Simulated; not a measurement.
Field gradients of BaGaBO₃F₂ from run to run

Cell of run 1: a Materials Project structure (computed, not necessarily an observed phase), taken as it stands.

```cif
data_BaGaBO3F2
_symmetry_space_group_name_H-M 'P6_3/m'
_symmetry_Int_Tables_number 176
_cell_length_a 4.9478
_cell_length_b 4.9478
_cell_length_c 9.8662
_cell_angle_alpha 90.000
_cell_angle_beta 90.000
_cell_angle_gamma 120.000
loop_
_atom_site_label
_atom_site_type_symbol
_atom_site_symmetry_multiplicity
_atom_site_Wyckoff_symbol
_atom_site_fract_x
_atom_site_fract_y
_atom_site_fract_z
Ba Ba 2 b 0.0000 0.0000 0.0000
Ga Ga 2 c 0.3333 0.6667 0.2500
B B 2 d 0.6667 0.3333 0.2500
O O 6 h 0.9345 0.6233 0.2500
F F 4 f 0.3333 0.6667 0.4523
```

One atom of each set is listed.

All runs are DFT with the program (plane waves and PAW, scalar-relativistic unless spin–orbit coupling is named, Γ-centred meshes, Fermi–Dirac smearing where given) in this cell.

Run 1: PBE, atoms as given; 420 eV, 5×5×2 k-points, smearing 0.02 eV.
Run 2: r2SCAN, atoms as given; 500 eV, 5×5×2 k-points, smearing 0.02 eV.
Run 3: PBE with spin–orbit coupling, atoms as given; 420 eV, 5×5×2 k-points, smearing 0.02 eV.
Run 4: PBE, atoms as given; 550 eV, 5×5×2 k-points, smearing 0.02 eV.

Q: What does each run give, and what moves the gradients most?

A: 

```tsv
run	Ba V_zz (η)	Ga V_zz (η)	B V_zz (η)
1	0.18 (0.00)	5.99 (0.00)	2.41 (0.00)
2	0.012 (0.00)	6.41 (0.00)	2.55 (0.00)
3	0.18 (0.00)	5.98 (0.00)	2.41 (0.00)
4	0.17 (0.00)	5.99 (0.00)	2.42 (0.00)
```

V_zz in 10²¹ V/m²; 3 of the 5 sets of like atoms are followed. Against run 1, the gradient tensors on these sites move by at most 0.42 in run 2 (Ga), 0.01 in run 3, 0.01 in run 4. Taken one at a time, the functional (r2SCAN with its higher cutoff) moves the tensors on these sites by up to 0.42 (largest principal value of the change, on Ga), the cutoff by 0.01, spin–orbit coupling by 0.01.

In run 2 the atoms aren't at the calculated equilibrium (largest force 0.30 eV/Å).

Run times: 4 timed runs behind this (inputs of 16 atoms) took 19 s to 2.9 min of wall time each, on one thread of Arm Neoverse V1. Launch command: `dft run input.yaml --threads 1 --pin off --max-ram 2560MiB --backend cpu --events-out ev --progress --plain --runs-dir out`. The hosts were shared with other jobs. The program was a development build.
